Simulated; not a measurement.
Method: DFT PBE, scalar-relativistic, plane waves, PAW. All cells share a 420 eV cutoff and Γ-centred k meshes spaced at most about 0.3 Å⁻¹ (about 0.25 or finer for metals, 2π included). Spin is collinear.

Each guess is relaxed in cell and atoms at zero pressure, on a coarse mesh first where it starts far from rest and then on a converged one. The steps can't lower the symmetry of the start, but it can rise. Energies are static (0 K, no zero-point motion).

Two unrelaxed guesses for Sr2FeO4:

A. (collinear spin from parallel moments)

```cif
data_structure
_symmetry_space_group_name_H-M 'P-6m2'
_symmetry_Int_Tables_number 187
_cell_length_a 4.0402
_cell_length_b 4.0402
_cell_length_c 7.5868
_cell_angle_alpha 90.000
_cell_angle_beta 90.000
_cell_angle_gamma 120.000
_cell_volume 107.25
loop_
_atom_site_label
_atom_site_type_symbol
_atom_site_symmetry_multiplicity
_atom_site_Wyckoff_symbol
_atom_site_fract_x
_atom_site_fract_y
_atom_site_fract_z
_atom_site_occupancy
Sr1 Sr 2 i 0.66667 0.33333 0.78953 1
Fe1 Fe 1 a 0.00000 0.00000 0.00000 1
O1 O 1 b 0.00000 0.00000 0.50000 1
O2 O 2 h 0.33333 0.66667 0.57315 1
O3 O 1 f 0.66667 0.33333 0.50000 1
```

B. (collinear spin from parallel moments)

```cif
data_structure
_symmetry_space_group_name_H-M 'P-62m'
_symmetry_Int_Tables_number 189
_cell_length_a 5.9324
_cell_length_b 5.9324
_cell_length_c 3.9032
_cell_angle_alpha 90.000
_cell_angle_beta 90.000
_cell_angle_gamma 120.000
_cell_volume 118.96
loop_
_atom_site_label
_atom_site_type_symbol
_atom_site_symmetry_multiplicity
_atom_site_Wyckoff_symbol
_atom_site_fract_x
_atom_site_fract_y
_atom_site_fract_z
_atom_site_occupancy
Sr1 Sr 2 c 0.33333 0.66667 0.00000 1
Fe1 Fe 1 b 0.00000 0.00000 0.50000 1
O1 O 3 f 0.36894 0.00000 0.00000 1
O2 O 1 a 0.00000 0.00000 0.00000 1
```

Question: Do they relax into the same structure? If not, which is lower?

Answer: No. B ends lower, by 0.99 eV/atom. A: P-6m2 at 15.3 Å³/atom → P-6m2 at 24.3 Å³/atom; B: P-62m at 17.0 Å³/atom → P-62m at 21.9 Å³/atom. Counting O atoms around Fe and Sr (those within 1.25 times the shortest such distance or 1.15 times the sum of covalent radii; a plus sign parts nearer from farther groups; the shortest distance is added where it is long for a bond), the end of A has Sr 1, Fe 8+6 from 4.3 Å and the end of B has Sr 3, Fe 2. The end of A holds O–O pairs (shortest 1.26 Å, as in O₂); in the end of B the shortest O–O distance is 2.49 Å. End of A. Conventional cell: a = 4.780 Å, c = 8.597 Å. Sr is surrounded by 1 O at 2.05 Å, 3 O at 3.11 Å, 3 O at 3.44 Å and 3 Fe at 3.56 Å; around Fe lie 6 Sr at 3.56 Å; around O on a site of symmetry -6m2 lie 9 O at 2.76–2.83 Å and 6 Sr at 3.44 Å; 2 more sites not described. End of B. Conventional cell: a = 7.049 Å, c = 3.570 Å. Around Sr lie 3 O at 2.28 Å; Fe has 2 O at 1.78 Å; O on a site of symmetry -62m is surrounded by 2 Fe at 1.78 Å and 3 O at 2.49 Å; 1 more site not described.

Ends held by symmetry can be saddle points. Neither end is the lowest form computed: that has the K2NiF4 type, space group I4/mmm (No. 139), is reached from a Materials Project cell and lies 1.36 eV/atom below the better end. In such compounds of Fe a zero gap at this level may well be an artefact, since no Hubbard U is applied. Another magnetic order may lie lower. Some types were kept out of the candidates beforehand, so the set may lack a known form.
